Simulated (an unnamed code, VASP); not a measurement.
# Two plane-wave programs on ZnO

Contents of INCAR:

```
ALGO = Fast ; EDIFF = 1E-6
ENCUT = 520 ; GGA = PE
ISIF = 2 ; ISMEAR = 0
LASPH = T ; LCHARG = T
LELF = T ; LREAL = F
LVHAR = T ; LWAVE = F
NBANDS = 26 ; NELM = 100
PREC = Accurate ; SIGMA = 0.05
```

KPOINTS

```
k-points
0
Gamma
  9 9 6
```

The input POSCAR:

```
ZnO
1.0
    3.2790867922      0.0000000000      0.0000000000
   -1.6395433961      2.8397724632      0.0000000000
    0.0000000000      0.0000000000      5.2928719384
Zn O
2 2
Direct
    0.2812761568      0.6666666667      0.0014808809
    0.7187238432      0.3333333333      0.5014808809
    0.3751186750      0.6666666667      0.3806191191
    0.6248813250      0.3333333333      0.8806191191
```

Input for the unnamed code:

```yaml
crystal:
  lattice:
    - [3.2790867922, 0.0, 0.0]
    - [-1.6395433961, 2.8397724632, 0.0]
    - [0.0, 0.0, 5.2928719384]
  atoms:
    - { symbol: Zn, position: [0.2812761568, 0.6666666667, 0.0014808809] }
    - { symbol: Zn, position: [0.7187238432, 0.3333333333, 0.5014808809] }
    - { symbol: O, position: [0.375118675, 0.6666666667, 0.3806191191] }
    - { symbol: O, position: [0.624881325, 0.3333333333, 0.8806191191] }
basis:
  ecutwfc: 520.0
kpoints:
  mp_grid: { grid: [9, 9, 6] }
hamiltonian:
  xc: pbe
scf:
  occupations: { method: gaussian, width: 0.05 }
output:
  forces: true
  stress: true
  eigenvalues: true
```

Change from the starting cell: mode 4 frozen in at -0.171 Å, equal normal strain along x, y and z +0.0000.

Alike in both runs: task single point; functional PBE; k mesh 9 × 9 × 6; occupations gaussian, width 0.05 eV; no spin polarisation.

```csv
,VASP,unnamed code
version,VASP 6.6.1,unnamed code
potentials or method,"VASP PAW PBE potentials, release 64 (Zn, O)","scalar-relativistic, plane waves, PAW"
plane-wave cutoff (eV),520,520
valence electrons in the cell,36,36
```

VASP gave:

| Item | Value |
| --- | --- |
| gap on the k mesh at the Fermi level (eV) | 0.71 |
| least direct gap on the mesh (eV) | 0.71 |
| pressure (GPa) | 0.3 |
| largest component of the traceless stress (GPa) | 0.52 |
| rms of the force components (eV/Å) | 0.160 |

Problem. What did the unnamed code give for the same quantities?

Solution. gap on the k mesh at the Fermi level (eV): 0.73; least direct gap on the mesh (eV): 0.73; pressure (GPa): -0.7; largest component of the traceless stress (GPa): 0.49; rms of the force components (eV/Å): 0.158.

Atom by atom the forces differ by 0.009 eV/Å (rms over components).

Time and hardware:

|  | unnamed code | VASP |
| --- | --- | --- |
| wall time | 11 s | not given |
| run on | 1 thread | 1 core |
| processor | Intel Xeon 6975P-C (Granite Rapids) | Intel Xeon Platinum 8488C (Sapphire Rapids) |
| launch command | `dft run input.yaml --threads 1 --pin off --max-ram 2048MiB --backend cpu --events-out ev --progress --plain --runs-dir out` | `mpirun -np 1 vasp_std > vasp.out` |

Each time is that of a single run on a shared host, so it is rough. A time includes anything else that the run computed. The unnamed code was a development build. These times show the scale of the cost.
